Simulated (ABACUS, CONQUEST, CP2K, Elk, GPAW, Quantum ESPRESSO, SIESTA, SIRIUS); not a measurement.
## BAs: bulk modulus by level of theory

**What was measured.** The bulk modulus of BAs (F-43m) is reported as 148 GPa (arxiv:1911.11281, doi:10.1063/1.5116025). The runs below try to reproduce it.

```
CELL_PARAMETERS angstrom
0.00000 2.38850 2.38850
2.38850 0.00000 2.38850
2.38850 2.38850 0.00000
ATOMIC_POSITIONS crystal
As 0.75000 0.75000 0.75000
B 0.00000 0.00000 0.00000
```

```csv
rung,level,program and potentials,cutoff (eV),k mesh,smearing,core time,chip,bulk modulus (GPa),miss,notes
GGA + dispersion,PBEsol+D3(BJ),"GPAW, PAW data sets generated for this functional",800,8 × 8 × 8,fermi-dirac 0.05,-,Intel Xeon Platinum 8559C Emerald Rapids,147.8,-0.1 %,-
non-local van der Waals functional,vdW-DF-cx,"GPAW, GPAW PAW data sets (gpaw-data 1.2.1)",800,8 × 8 × 8,fermi-dirac 0.05,-,Intel Xeon Platinum 8488C Sapphire Rapids,135.8,-8.2 %,potentials made for PBE
GGA + dispersion,RPBE+D3(zero damping),"GPAW, the program's PAW data sets (release 1.2.1) made for this functional",800,8 × 8 × 8,fermi-dirac 0.05,-,Arm Neoverse V2,130.6,-11.8 %,-
GGA,revPBE,"GPAW, the program's PAW data sets (release 1.2.1) made for this functional",800,8 × 8 × 8,fermi-dirac 0.05,-,Arm Neoverse V1,127.2,-14.1 %,-
GGA,PBEsol,"ABACUS, PseudoDojo NC SR 0.4.1 PBEsol standard, plane waves",1143,10 × 10 × 10,fermi-dirac 0.05,-,Intel Xeon 6975P-C Granite Rapids,140.2,-5.3 %,-
GGA,PBE,"CP2K, POTENTIAL_UZH As GTH-PBE-q5, B GTH-PBE-q3; TZVP-MOLOPT-PBE-GTH basis",-,10 × 10 × 10,fermi-dirac 0.05,-,Arm Neoverse V2,128.2,-13.4 %,atomic basis
GGA + dispersion,PBEsol+D3(BJ),"SIESTA, files PseudoDojo sr-pbesol-0.4.1-standard, DZP (energy shift 0.003 Ry; two zetas on semicore shells)",-,10 × 10 × 10,fermi-dirac 0.05,-,AMD EPYC 9R45 Zen 5,135.0,-8.8 %,atomic basis
GGA,PBE,"CONQUEST, PseudoDojo NC PBE, DZ, grid of 32 × 32 × 48 points",-,8 × 8 × 6,fermi-dirac 0.05,-,Intel Xeon Platinum 8559C Emerald Rapids,125.0,-15.5 %,atomic basis; cell of 4 atoms
GGA,PBEsol,"SIESTA, files PseudoDojo sr-pbesol-0.4.1-standard, DZP (energy shift 0.003 Ry; two zetas on semicore shells)",-,10 × 10 × 10,fermi-dirac 0.05,-,Arm Neoverse V2,127.7,-13.7 %,atomic basis
GGA,RPBE,"SIRIUS, all-electron FP-LAPW, apw+lo standard",-,10 × 10 × 10,fermi-dirac 0.05,-,Arm Neoverse V1,125.6,-15.1 %,-
GGA + dispersion,PW86PBE+D4,"Quantum ESPRESSO, PseudoDojo 0.4.1 SR PBE standard",1143,10 × 10 × 10,fermi-dirac 0.05,7.9 min,Arm Neoverse V1,131.6,-11.1 %,potentials made for PBE
LDA,LDA,"Elk, all-electron APW+lo, large basis",-,10 × 10 × 10,fermi-dirac 0.05,-,Intel Xeon Platinum 8488C Sapphire Rapids,147.1,-0.6 %,-
GGA,PBEsol,"Elk, all-electron APW+lo, large basis",-,10 × 10 × 10,fermi-dirac 0.05,-,Intel Xeon Skylake/Cascade Lake,140.4,-5.1 %,-
```

Times are single runs on shared hosts, so they are rough; meshes, cutoffs and the tasks' sizes weigh on the time. Task: equation of state. All rows: no spin polarisation. Smearing widths are in eV. The cell comes from a database and isn't always the measured one. Meshes differ between rows, which moves values too. Meshes are those of the run's cell of 2 atoms unless a note names another. Misses use the values as printed. Runs on faulty files, with rough fits or with known faults for this quantity aren't shown. No row holds spin-orbit coupling.

By rung: LDA 147.1; GGA + dispersion 130.6 to 147.8; GGA 125.6 to 140.4; non-local van der Waals functional 135.8; GGA in atomic bases 125.0 to 128.2; GGA + dispersion in atomic bases 135.0 (GPa). Measured: 148 GPa (arxiv:1911.11281, doi:10.1063/1.5116025). Closest, coarse meshes and atomic bases left aside, is PBEsol+D3(BJ) with GPAW, PAW data sets generated for this functional (-0.1 %). The runs are for a static lattice, while measurements hold temperature and zero-point motion.

The version of Quantum ESPRESSO was 7.5.
